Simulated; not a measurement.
A run of the program:

input.yaml

```yaml
crystal:
  lattice:
    - [4.418622, -3.326762, 0.0]
    - [4.418622, 3.326762, 0.0]
    - [-4.175894, 0.0, 4.459733]
  atoms:
    - { symbol: Ta, position: [0.794734, 0.768067, 0.880912] }
    - { symbol: Ta, position: [0.231933, 0.205266, 0.119088] }
    - { symbol: O, position: [0.016837, 0.502783, 0.031111] }
    - { symbol: O, position: [0.107214, 0.082077, 0.273689] }
    - { symbol: O, position: [0.917923, 0.892786, 0.726311] }
    - { symbol: O, position: [0.497217, 0.983163, 0.968889] }
    - { symbol: O, position: [0.54314, 0.45686, 0.5] }
hamiltonian:
  xc: pbesol
  pseudopotentials: { kind: paw }
kpoints:
  mp_grid: { grid: [6, 6, 6] }
scf:
  occupations: { method: fermi_dirac, width: 0.05 }
output:
  forces: true
  stress: true
  eigenvalues: true
relax:
  f_tol: 0.01
  max_steps: 40
  cell: { stress_tol: 0.05 }
```

Potentials or basis: built-in PAW.

Command:

```sh
$ dft run input.yaml --threads 4 --pin off --max-ram 11264MiB --backend cpu --events-out ev --progress --plain --runs-dir out
```

Hardware: 4 threads of Intel(R) Xeon(R) 6975P-C (Granite Rapids), with other jobs on the host.

How long does it take, and how much memory?

It took 47 s on 4 threads of Intel(R) Xeon(R) 6975P-C (Granite Rapids) (shared host), peak memory 0.66 GiB. Counts: scf iterations 93, plane waves 2459, k points 68, bands 35, ion steps 14.
